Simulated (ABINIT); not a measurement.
# InP (P6_3mc) in ABINIT: settings compared

Aim: see how the results for InP move with the level of theory and the settings. Levels: revPBE, PW91, WC. Tasks: single point.

All numbers are computed with ABINIT 10.8.3 (patched build); they aren't measurements. Logs are shortened: lines on timing, memory, paths and dates and some standing lists are left out, and cuts for length are marked. The log counts tension as positive stress, the text compression.

### 1 The structure

Symmetry: P6_3mc, No. 186, hexagonal system. The conventional cell has a = 4.168 Å, b = 4.168 Å, c = 6.840 Å, α = 90.00°, β = 90.00°, γ = 120.00°. Around In (site symmetry 3m) lie 4 P at 2.55 to 2.56 Å. Around P (site symmetry 3m) lie 4 In at 2.55 to 2.56 Å.

Measurements of this composition are mostly on another form, of space group No. 216.

### 2 Single point, revPBE

File run.abi:

```
pp_dirpath "./"
pseudos "In.GGA_PBE-JTH.xml, P.GGA_PBE-JTH.xml"

acell 7.8765875919 7.8765875918 12.9257079275
rprim
     1.0000000000     0.0000000000     0.0000000000
    -0.5000000000     0.8660254038     0.0000000000
     0.0000000000     0.0000000000     1.0000000000
ntypat 2
znucl 49 15
natom 4
typat 1 1 2 2
xred
     0.3333333333     0.6666666667     0.0001962500
     0.6666666667     0.3333333333     0.5001962500
     0.3333333333     0.6666666667     0.3748047500
     0.6666666667     0.3333333333     0.8748047500

ecut 26.0
pawecutdg 48.0
pawxcdev 0

kptopt 1
ngkpt 7 7 4
nshiftk 1
shiftk 0.0 0.0 0.0

ixc 14

nband 22
occopt 3
tsmear 0.05 eV

nstep 100
tolvrs 1.0e-9

iomode 3
prtwf 0
prtden 0
prteig 0
prtebands 0
prtvol 2
```

Potentials or basis: JTH PAW PBE v2.0.

Command:

```
$ abinit run.abi > log 2>&1
```

run.abo:

```text
.Version 10.8.3 of ABINIT
 Symmetries : space group P6_3 m c (#186); Bravais hP (primitive hexag.)
================================================================================
 Values of the parameters that define the memory need of the present run
     intxc =       0    ionmov =       0      iscf =      17    lmnmax =      18
     lnmax =       6     mgfft =      60  mpssoang =       3    mqgrid =    4032
     natom =       4  nloc_mem =       2    nspden =       1   nspinor =       1
    nsppol =       1      nsym =      12    n1xccc =       1    ntypat =       2
    occopt =       3   xclevel =       2
       mpw =        4429          nfft =       96000          nkpt =          24
 PAW method is used; the additional fine FFT grid is defined by:
   mgfftf=        90    nfftf =    225000
================================================================================
================================================================================

--------------------------------------------------------------------------------
------------- Echo of variables that govern the present computation ------------
--------------------------------------------------------------------------------
 -outvars: echo values of preprocessed input variables --------
            acell      7.8765875919E+00  7.8765875918E+00  1.2925707927E+01 Bohr
              amu      1.14820000E+02  3.09737620E+01
             ecut      2.60000000E+01 Hartree
              ixc          14
         kptrlatt        7    0    0      0    7    0      0    0    4
          kptrlen      5.17028317E+01
            natom           4
            nband          22
            ngfft          40      40      60
          ngfftdg          50      50      90
             nkpt          24
            nstep         100
             nsym          12
           ntypat           2
           occopt           3
        pawecutdg      4.80000000E+01 Hartree
         pawxcdev           0
           prtden           0
        prtebands           0
           prteig           0
           prtvol           2
            prtwf           0
            rprim      1.0000000000E+00  0.0000000000E+00  0.0000000000E+00
                      -5.0000000000E-01  8.6602540380E-01  0.0000000000E+00
                       0.0000000000E+00  0.0000000000E+00  1.0000000000E+00
          spgroup         186
           tolvrs      1.00000000E-09
           tsmear      1.83746611E-03 Hartree
            typat      1  1  2  2
           useylm           1
           xangst      1.7638858600E-11  2.4064598061E+00  1.3423480503E-03
                       2.0840553253E+00  1.2032299030E+00  3.4213373807E+00
                       1.7638858600E-11  2.4064598061E+00  2.5636607665E+00
                       2.0840553253E+00  1.2032299030E+00  5.9836557991E+00
            xcart      3.3332611928E-11  4.5475499665E+00  2.5366701808E-03
                       3.9382937960E+00  2.2737749833E+00  6.4653906339E+00
                       3.3332611928E-11  4.5475499665E+00  4.8446167283E+00
                       3.9382937960E+00  2.2737749833E+00  1.1307470692E+01
             xred      3.3333333333E-01  6.6666666667E-01  1.9625000000E-04
                       6.6666666667E-01  3.3333333333E-01  5.0019625000E-01
                       3.3333333333E-01  6.6666666667E-01  3.7480475000E-01
                       6.6666666667E-01  3.3333333333E-01  8.7480475000E-01
            znucl       49.00000   15.00000

================================================================================

 chkinp: Checking input parameters for consistency.

================================================================================
== DATASET  1 ==================================================================

--- !DatasetInfo
iteration_state: {dtset: 1, }
dimensions: {natom: 4, nkpt: 24, mband: 22, nsppol: 1, nspinor: 1, nspden: 1, mpw: 4429, }
cutoff_energies: {ecut:  26.0, pawecutdg:  48.0, }
electrons: {nelect:   3.60000000E+01, charge:   0.00000000E+00, occopt:   3.00000000E+00, tsmear:   1.83746611E-03, }
meta: {optdriver: 0, ionmov: 0, optcell: 0, iscf: 17, paral_kgb: 0, }
...

 Exchange-correlation functional for the present dataset will be:
  GGA: revPBE functional - ixc=14
  Zhang and Yang, PRL 80, 890 (1998)

 Real(R)+Recip(G) space primitive vectors, cartesian coordinates (Bohr,Bohr^-1):
 R(1)=  7.8765876  0.0000000  0.0000000  G(1)=  0.1269585  0.0732995  0.0000000
 R(2)= -3.9382938  6.8213249  0.0000000  G(2)=  0.0000000  0.1465991  0.0000000
 R(3)=  0.0000000  0.0000000 12.9257079  G(3)=  0.0000000  0.0000000  0.0773652
 Unit cell volume ucvol=  6.9448230E+02 bohr^3
 Angles (23,13,12)=  9.00000000E+01  9.00000000E+01  1.20000000E+02 degrees

 Coarse grid specifications (used for wave-functions):

 getcut: wavevector=  0.0000  0.0000  0.0000  ngfft=  40  40  60
         ecut(hartree)=     26.000   => boxcut(ratio)=   2.02230

 Fine grid specifications (used for densities):

 getcut: wavevector=  0.0000  0.0000  0.0000  ngfft=  50  50  90
         ecut(hartree)=     48.000   => boxcut(ratio)=   2.03593

--- Pseudopotential description ------------------------------------------------
[... 181 lines left out ...]
   0.4286  0.1429  0.5000    1  1.82518E-11 kpt; spin; max resid(k); each band:
  5.22E-15 5.19E-15 3.64E-15 3.64E-15 1.54E-15 1.54E-15 2.36E-15 2.37E-15
  1.47E-15 1.50E-15 3.73E-14 3.55E-14 5.87E-14 5.47E-14 2.51E-14 2.49E-14
  4.04E-14 4.38E-14 8.60E-13 8.56E-13 6.37E-13 1.83E-11
   0.2857  0.2857  0.5000    1  2.35079E-07 kpt; spin; max resid(k); each band:
  4.70E-15 4.68E-15 2.36E-15 2.38E-15 2.84E-15 2.84E-15 2.05E-15 2.05E-15
  1.95E-15 1.96E-15 2.13E-14 2.18E-14 6.26E-14 5.75E-14 5.65E-14 6.35E-14
  4.58E-14 4.29E-14 7.78E-13 1.12E-12 3.93E-08 2.35E-07
 reduced coordinates (array xred) for    4 atoms
       0.333333333333      0.666666666667      0.000196250000
       0.666666666667      0.333333333333      0.500196250000
       0.333333333333      0.666666666667      0.374804750000
       0.666666666667      0.333333333333      0.874804750000
 rms dE/dt=  2.8507E-04; max dE/dt=  2.9524E-04; dE/dt below (all hartree)
    1       0.000000000000      0.000000000000     -0.000632793885
    2       0.000000000000      0.000000000000     -0.000632793885
    3      -0.000000000000      0.000000000000      0.000295239053
    4      -0.000000000000      0.000000000000      0.000295239053

 cartesian coordinates (angstrom) at end:
    1      0.00000000001764     2.40645980608358     0.00134234805033
    2      2.08405532525238     1.20322990304179     3.42133738074079
    3      0.00000000001764     2.40645980608358     2.56366076645758
    4      2.08405532525238     1.20322990304179     5.98365579914804

 cartesian forces (hartree/bohr) at end:
    1     -0.00000000000000     0.00000000000000     0.00003589872765
    2     -0.00000000000000     0.00000000000000     0.00003589872765
    3      0.00000000000000    -0.00000000000000    -0.00003589872765
    4      0.00000000000000     0.00000000000000    -0.00003589872765
 frms,max,avg= 2.0726140E-05 3.5898728E-05   0.000E+00  0.000E+00  1.306E-05 h/b

 cartesian forces (eV/Angstrom) at end:
    1     -0.00000000000000     0.00000000000000     0.00184598679686
    2     -0.00000000000000     0.00000000000000     0.00184598679686
    3      0.00000000000000    -0.00000000000000    -0.00184598679686
    4      0.00000000000000     0.00000000000000    -0.00184598679686
 frms,max,avg= 1.0657810E-03 1.8459868E-03   0.000E+00  0.000E+00  6.714E-04 e/A
 length scales=  7.876587591900  7.876587591800 12.925707927500 bohr
              =  4.168110650487  4.168110650434  6.839990065381 angstroms
 Fermi (or HOMO) energy (hartree) =   0.18247   Average Vxc (hartree)=  -0.33278
 Eigenvalues (hartree) for nkpt=  24  k points:
 kpt#   1, nband= 22, wtk=  0.00510, kpt=  0.0000  0.0000  0.0000 (reduced coord)
  -0.35814   -0.35411   -0.35390   -0.35390   -0.35313   -0.35313   -0.34960   -0.34960
  -0.34845   -0.34845   -0.25108   -0.19028   -0.03894    0.13132    0.13132    0.16441
   0.16813    0.16813    0.19522    0.21441    0.31448    0.32427
      occupation numbers for kpt#   1
   2.00000    2.00000    2.00000    2.00000    2.00000    2.00000    2.00000    2.00000
   2.00000    2.00000    2.00000    2.00000    2.00000    2.00000    2.00000    1.99989
   1.99918    1.99918    0.00193    0.00000    0.00000    0.00000
 kpt#   2, nband= 22, wtk=  0.03061, kpt=  0.1429  0.0000  0.0000 (reduced coord)
  -0.35853   -0.35479   -0.35378   -0.35357   -0.35272   -0.35270   -0.34975   -0.34956
  -0.34868   -0.34836   -0.24373   -0.18501   -0.03538    0.08911    0.11407    0.11974
   0.15642    0.16058    0.23538    0.24801    0.30671    0.32764
      occupation numbers for kpt#   2
   2.00000    2.00000    2.00000    2.00000    2.00000    2.00000    2.00000    2.00000
   2.00000    2.00000    2.00000    2.00000    2.00000    2.00000    2.00000    2.00000
   2.00000    1.99999    0.00000    0.00000    0.00000    0.00000
 kpt#   3, nband= 22, wtk=  0.03061, kpt=  0.2857  0.0000  0.0000 (reduced coord)
[... 160 lines left out ...]
  -0.35906   -0.35906   -0.35212   -0.35212   -0.35185   -0.35185   -0.34943   -0.34943
  -0.34859   -0.34859   -0.17721   -0.17721   -0.03673   -0.03673    0.07800    0.07800
   0.11171    0.11171    0.25253    0.25253    0.31100    0.31100
      occupation numbers for kpt#  23
   2.00000    2.00000    2.00000    2.00000    2.00000    2.00000    2.00000    2.00000
   2.00000    2.00000    2.00000    2.00000    2.00000    2.00000    2.00000    2.00000
   2.00000    2.00000    0.00000    0.00000    0.00000    0.00000
 kpt#  24, nband= 22, wtk=  0.03061, kpt=  0.2857  0.2857  0.5000 (reduced coord)
  -0.35892   -0.35892   -0.35208   -0.35208   -0.35184   -0.35184   -0.34936   -0.34936
  -0.34887   -0.34887   -0.17467   -0.17467   -0.03420   -0.03420    0.05871    0.05871
   0.11409    0.11409    0.26318    0.26318    0.34311    0.34312
      occupation numbers for kpt#  24
   2.00000    2.00000    2.00000    2.00000    2.00000    2.00000    2.00000    2.00000
   2.00000    2.00000    2.00000    2.00000    2.00000    2.00000    2.00000    2.00000
   2.00000    2.00000    0.00000    0.00000    0.00000    0.00000
 Total charge density [el/Bohr^3]
)     Maximum=    3.6878E+00  at reduced coord.    0.6800    0.3400    0.5000
)Next maximum=    3.6878E+00  at reduced coord.    0.6600    0.3400    0.5000
)     Minimum=   -1.6641E-02  at reduced coord.    0.3200    0.6600    0.3778
)Next minimum=   -1.6641E-02  at reduced coord.    0.3400    0.6600    0.3778
   Integrated=    3.6000E+01

--- !EnergyTerms
iteration_state     : {dtset: 1, }
comment             : Components of total free energy in Hartree
kinetic             :  3.29465825682561E+01
hartree             :  4.81645191330077E+01
xc                  : -1.96481523432678E+01
Ewald energy        : -8.89734516014003E+01
psp_core            :  2.70501545682208E+00
local_psp           : -1.30652199575076E+02
PAW spherical_terms :  2.61355937492348E+01
internal            : -1.29322092612423E+02
'-kT*entropy'       : -3.11986860833957E-07
total_energy        : -1.29322092924410E+02
total_energy_eV     : -3.51903342070478E+03
...

--- !EnergyTermsDC
iteration_state     : {dtset: 1, }
comment             : '"Double-counting" decomposition of free energy'
band_energy         : -7.03241044552833E+00
Ewald energy        : -8.89734516014003E+01
psp_core            :  2.70501545682208E+00
xc_dc               : -5.35866700552891E+01
PAW spherical_terms :  1.75654228289514E+01
internal            : -1.29322093816444E+02
'-kT*entropy'       : -3.11986860833957E-07
total_energy_dc     : -1.29322094128431E+02
total_energy_dc_eV  : -3.51903345346785E+03
...

--- !EnergyTermsWithPAWCore
iteration_state     : {dtset: 1, }
comment             : 'Components of total free energy, including PAW core contributions'
Total energy        : -1.24482887981701E+04
Total energy DC     : -1.24482887993741E+04
Total energy (eV)   : -3.38735194588526E+05
Total energy DC (eV): -3.38735194621289E+05
...

 Cartesian components of stress tensor (hartree/bohr^3)
  sigma(1 1)= -9.22641026E-05  sigma(3 2)=  0.00000000E+00
  sigma(2 2)= -9.22641026E-05  sigma(3 1)=  0.00000000E+00
  sigma(3 3)= -9.15374885E-05  sigma(2 1)= -2.78740790E-14

-Cartesian components of stress tensor (GPa)         [Pressure=  2.7074E+00 GPa]
- sigma(1 1)= -2.71450361E+00  sigma(3 2)=  0.00000000E+00
- sigma(2 2)= -2.71450362E+00  sigma(3 1)=  0.00000000E+00
- sigma(3 3)= -2.69312589E+00  sigma(2 1)= -8.20083716E-10

== END DATASET(S) ==============================================================
================================================================================

 -outvars: echo values of variables after computation  --------
            acell      7.8765875919E+00  7.8765875918E+00  1.2925707927E+01 Bohr
           etotal     -1.2932209413E+02
            fcart     -5.1278142820E-29  2.9605449561E-29  3.5898727652E-05
                      -5.1278142820E-29  2.9605449561E-29  3.5898727652E-05
                       1.7092714273E-29 -1.6776421418E-28 -3.5898727652E-05
                       8.5463571367E-29  1.0855331505E-28 -3.5898727652E-05
            rprim      1.0000000000E+00  0.0000000000E+00  0.0000000000E+00
                      -5.0000000000E-01  8.6602540380E-01  0.0000000000E+00
                       0.0000000000E+00  0.0000000000E+00  1.0000000000E+00
           strten     -9.2264102553E-05 -9.2264102593E-05 -9.1537488532E-05
                       0.0000000000E+00  0.0000000000E+00 -2.7874078962E-14
           xangst      1.7638858600E-11  2.4064598061E+00  1.3423480503E-03
                       2.0840553253E+00  1.2032299030E+00  3.4213373807E+00
                       1.7638858600E-11  2.4064598061E+00  2.5636607665E+00
                       2.0840553253E+00  1.2032299030E+00  5.9836557991E+00
             xred      3.3333333333E-01  6.6666666667E-01  1.9625000000E-04
                       6.6666666667E-01  3.3333333333E-01  5.0019625000E-01
                       3.3333333333E-01  6.6666666667E-01  3.7480475000E-01
                       6.6666666667E-01  3.3333333333E-01  8.7480475000E-01
 Calculation completed.
```

Wall time 94 s (1 thread of Arm Neoverse V1, shared host); peak memory 0.21 GiB.

What came out:

- Free energy: -3519.0335 eV
- Pressure: 2.7 GPa
- Band gap on the k mesh: 0.74 eV, direct
- Valence electrons inside the program's atomic spheres: In 11.21; P 1.56

Caveat: the PAW data sets were made with another functional, which shifts forces and pressure a little; spin-orbit coupling is left out, which moves the levels of the heavy elements.

### 3 Single point, PW91

run.abi, as its differences from that of step 2:

```diff
@@ -27,3 +27,3 @@
 
-ixc 14
+ixc -109134
```

Potentials or basis: JTH PAW PBE v2.0.

Command:

```
$ abinit run.abi > log 2>&1
```

It took 1.7 min on 1 thread of Arm Neoverse V1, shared host; peak memory 0.21 GiB.

It converged, with:

```yaml
Free_energy: -3526.1342 eV
Pressure: 1.3 GPa
Band_gap_on_the_k_mesh: 0.59 eV, direct
Valence_electrons_inside_the_program's_atomic_spheres: In 11.22; P 1.57
```

Forces on the atoms (eV/Å):
```
In   0.000  0.000  0.002
In   0.000  0.000  0.002
P    0.000  0.000 -0.002
P    0.000  0.000 -0.002
```

Levels at points of the mesh, in eV from the valence-band top:
```csv
k point,band 14,band 15,band 16,band 17,band 18,band 19,band 20,band 21,band 22
"(0.00, 0.00, 0.00)",-1.01,-1.01,-0.10,0.00,0.00,0.59,1.16,3.94,3.97
"(0.00, 0.00, 0.50)",-3.48,-0.55,-0.55,-0.55,-0.55,1.72,1.72,4.54,4.54
```

Caveat: the PAW data sets were made with another functional, which shifts forces and pressure a little; spin-orbit coupling is left out, which moves the levels of the heavy elements. As with any semilocal functional, this PW91 gap is likely too small.

### 4 Single point, WC

run.abi, as its differences from that of step 3:

```diff
@@ -27,3 +27,3 @@
 
-ixc -109134
+ixc 23
```

Command:

```
$ abinit run.abi > log 2>&1
```

Wall time 95 s (1 thread of Arm Neoverse V1, shared host); peak memory 0.21 GiB.

The run converged. Its results:

| Quantity | Value |
| --- | --- |
| Free energy | -3523.5152 eV |
| Pressure | -1.1 GPa |
| Band gap on the k mesh | 0.51 eV, direct |
| Valence electrons inside the program's atomic spheres | In 11.23; P 1.56 |

Levels at points of the mesh, in eV from the valence-band top:
```tsv
k point	band 16	band 17	band 18	band 19	band 20	band 21
(0.00, 0.00, 0.00)	-0.11	0.00	0.00	0.51	1.07	3.87
(0.00, 0.00, 0.50)	-0.56	-0.56	-0.56	1.64	1.64	4.47
```

Caveat: the PAW data sets were made with another functional, which shifts forces and pressure a little; spin-orbit coupling is left out, which moves the levels of the heavy elements.

### 5 The runs side by side

| level | gap on the mesh (eV) | pressure (GPa) |
| --- | --- | --- |
| revPBE | 0.74 | 2.7 |
| PW91 | 0.59 | 1.3 |
| WC | 0.51 | -1.1 |

Alike in all rows: task single point; potentials or basis JTH PAW PBE v2.0; no spin polarisation; cell as given; k mesh 7 × 7 × 4; cutoff (eV) 707; smearing fermi-dirac 0.05 eV.

On the cell as given the gap runs from 0.51 eV (WC) to 0.74 eV (revPBE). The pressure there spans -1.1 GPa (WC) to 2.7 GPa (revPBE); a positive pressure means that this level wants a larger cell, a negative one a smaller.

Caveats: the PAW data sets were made with another functional, which shifts forces and pressure a little; spin-orbit coupling is left out, which moves the levels of the heavy elements.

Total energies depend on the potentials used, so only differences within one code and one set of settings carry meaning.
